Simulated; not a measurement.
A 4-atom cell of LiBr (P6_3mc) from a materials database was relaxed with 5 functionals in a plane-wave code, cell and atoms free, the symmetry of the start kept (meshes: PBE 6×6×4, r2SCAN 6×6×4, PBEsol 6×6×4, LDA 6×6×4, HSE06 6×6×2). (Simulation; spin polarisation is off.)

The PBEsol result:
```cif
data_structure
_symmetry_space_group_name_H-M 'P 1'
_symmetry_Int_Tables_number 1
_cell_length_a 4.1309
_cell_length_b 4.1309
_cell_length_c 6.6247
_cell_angle_alpha 90.000
_cell_angle_beta 90.000
_cell_angle_gamma 120.000
_cell_volume 97.90
loop_
_atom_site_label
_atom_site_type_symbol
_atom_site_fract_x
_atom_site_fract_y
_atom_site_fract_z
_atom_site_occupancy
Li1 Li 0.66667 0.33333 0.87764 1
Li2 Li 0.33333 0.66667 0.37764 1
Br1 Br 0.66667 0.33333 0.49736 1
Br2 Br 0.33333 0.66667 0.99736 1
```

Space group P6_3mc (No. 186), hexagonal; conventional cell a = 4.131 Å, c = 6.625 Å, 24.48 Å³ an atom. Around Li lie 4 Br at 2.51–2.52 Å; around Br lie 4 Li at 2.51–2.52 Å.

**Question.** What lattice does PBE give?

**Answer.** a = 4.189 Å, c = 6.750 Å; the volume differs by +4.8 % from PBEsol's. Li has 4 Br at 2.55–2.56 Å; Br has 4 Li at 2.55–2.56 Å.

**Question.** How does the cell change with r2SCAN?

**Answer.** a = 4.157 Å, c = 6.689 Å; the volume differs by +2.2 % from PBEsol's. Li is surrounded by 4 Br at 2.53–2.54 Å; Br is surrounded by 4 Li at 2.53–2.54 Å.

**Question.** Held at the r2SCAN cell, what mean stress do LDA and PBE find, and does its sign point to their own minimum?

**Answer.** Yes. LDA -1.73 GPa, and its relaxed volume is -8.2 % from r2SCAN's; PBE +0.51 GPa, and its relaxed volume is +2.5 % from r2SCAN's. Compression counts positive, so a positive stress asks for a larger cell.

Wall-clock times with 4 atoms in the input: PBE relaxation, 8.1 s; PBEsol relaxation, 8.5 s; LDA single point, 10 s; LDA relaxation, 12 s; PBE band structure, 14 s; r2SCAN relaxation, 23 s; HSE06 relaxation, 1.7 min. They ran on 2 threads of Arm Neoverse N1. Launch command: `dft run input.yaml --threads 2 --pin off --max-ram 2211MiB --backend cpu --events-out ev --progress --plain --runs-dir out`. The times give a sense of scale, and aren't a controlled comparison. The hosts were shared with other jobs. The program was a development build.
